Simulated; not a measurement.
**Al2Se3 (Cc) from LDA to hybrids**

All numbers come from a plane-wave code. No magnetic order and no zero-point or thermal motion.

The cell is Al2Se3 (Cc) from a database of computed structures; cell and atoms were relaxed with r2SCAN. The symmetry is Cc (No. 9, monoclinic); conventional cell a = 11.819 Å, b = 6.779 Å, c = 7.391 Å, β = 121.1°, 25.36 Å³ an atom. Al has 4 Se at 2.31–2.44 Å; Al has 4 Se at 2.32–2.45 Å; Se has 2 Al at 2.31–2.32 Å; Se has 3 Al at 2.43–2.45 Å; Se has 3 Al at 2.43–2.44 Å.

```xyz
10
Lattice="5.9097 -3.3895 0.0002 5.9097 3.3895 0.0002 -3.8137 0.0000 6.3308" Properties=species:S:1:pos:R:3 pbc="T T T"
Al    2.0965   -0.6546    5.5119
Al    4.0034    0.6546    2.3465
Al    6.0824   -0.4451    5.5886
Al    7.9893    0.4451    2.4231
Se    5.8821   -2.7863    0.0770
Se    3.9753    2.7863    3.2425
Se    0.1216    0.5841    6.2451
Se    2.0285   -0.5841    3.0797
Se    4.0205    0.6029    6.3191
Se    5.9273   -0.6029    3.1537
```

Gaps on the r2SCAN cell, each the least over its mesh and the special points:
```json
{"level": "LDA", "k mesh": "4×4×4", "gap (eV)": "1.71", "kind": "indirect", "edges": "Γ–C (0.37) → Γ", "least direct gap (eV)": "1.74"}
{"level": "PBE", "k mesh": "4×4×4", "gap (eV)": "1.93", "kind": "indirect", "edges": "Γ–C (0.40) → Γ", "least direct gap (eV)": "1.96"}
{"level": "PBE+SOC", "k mesh": "4×4×4", "gap (eV)": "1.92", "kind": "indirect", "edges": "Γ–C (0.37) → Γ", "least direct gap (eV)": "1.94"}
{"level": "r2SCAN", "k mesh": "4×4×4", "gap (eV)": "2.52", "kind": "indirect", "edges": "Γ–C (0.37) → Γ", "least direct gap (eV)": "2.54"}
{"level": "HSE06", "k mesh": "4×4×2", "gap (eV)": "2.90", "kind": "indirect", "edges": "Γ–C (0.37) → Γ", "least direct gap (eV)": "2.92"}
{"level": "DDH-PBE0", "k mesh": "4×4×2", "gap (eV)": "3.03", "kind": "indirect", "edges": "Γ–C (0.37) → Γ", "least direct gap (eV)": "3.05"}
{"level": "PBE0", "k mesh": "4×4×2", "gap (eV)": "3.58", "kind": "indirect", "edges": "Γ–C (0.37) → Γ", "least direct gap (eV)": "3.60"}
```
PBE: smearing of 0.02 eV; the others have fixed occupations.
Wave cutoffs: 420 eV, 500 eV (r2SCAN).
Points off the special ones are mesh points or PBE's searched band edges, reused at the other levels. Set aside, since their points miss a band edge that the other levels read or their mesh is too coarse: LC-ωPBE.

HSE06 gives an indirect gap of 2.90 eV, from Γ–C (0.37 of the way from Γ) to Γ; the least direct gap is 2.92 eV at Γ. Least and direct gap differ so little that the kind isn't settled. Spin-orbit coupling changes the PBE gap by -0.01 eV, to 1.92 eV.

r2SCAN covers 61 % of the step from PBE to HSE06. Spin-orbit coupling moves the least or the direct gap by up to 0.02 eV, so it can be left out where a tenth of an eV counts. Direct and least gap lie within 0.04 eV at some levels, so the kind of gap isn't settled.

On the PBEsol cell (a = 11.670 Å, b = 6.702 Å, c = 7.324 Å, β = 121.0°), with PBEsol: The zone-centre optical frequencies run from 48 to 416 cm⁻¹, none imaginary (the rest of the zone wasn't tested). With the long-range field the highest mode reaches 424 cm⁻¹. The program warns that the force constants, and all that is formed from them, aren't settled on this k mesh. The clamped-ion dielectric constant comes out as a tensor with principal values 6.18, 6.31, 6.52. With the ions relaxed, ε⁰ is a tensor with principal values 8.2, 8.8, 12.8. Born charges, averaged over directions: Al +2.48 to +2.53, Se -1.71 to -1.62 e. The program notes that the ground state's band table doesn't vouch for all the bands that the response reads.

Only the levels marked +SOC include spin-orbit coupling.

The meshes of the hybrids are coarse, so their gaps aren't converged to the digits shown.

Timing: 12 timed runs behind this took 16 s to 3.6 min of wall time each (median 89 s), on 2 threads of AMD EPYC 7R13 (Zen 3), plus one NVIDIA H100 GPU for 6 of the runs. Among them: LDA single point (10 atoms), 16 s on 2 threads; PBE band structure (10 atoms), 40 s on 2 threads; PBE relaxation (10 atoms), 70 s on 2 threads; PBEsol relaxation (10 atoms), 90 s on 2 threads; PBE0 single point (10 atoms), 1.9 min on one NVIDIA H100 GPU, with 2 threads; PBEsol phonon run, 2.9 min on one NVIDIA H100 GPU, with 2 threads. The times give a sense of scale, and aren't a controlled comparison. The hosts were shared, and the program was a development build.
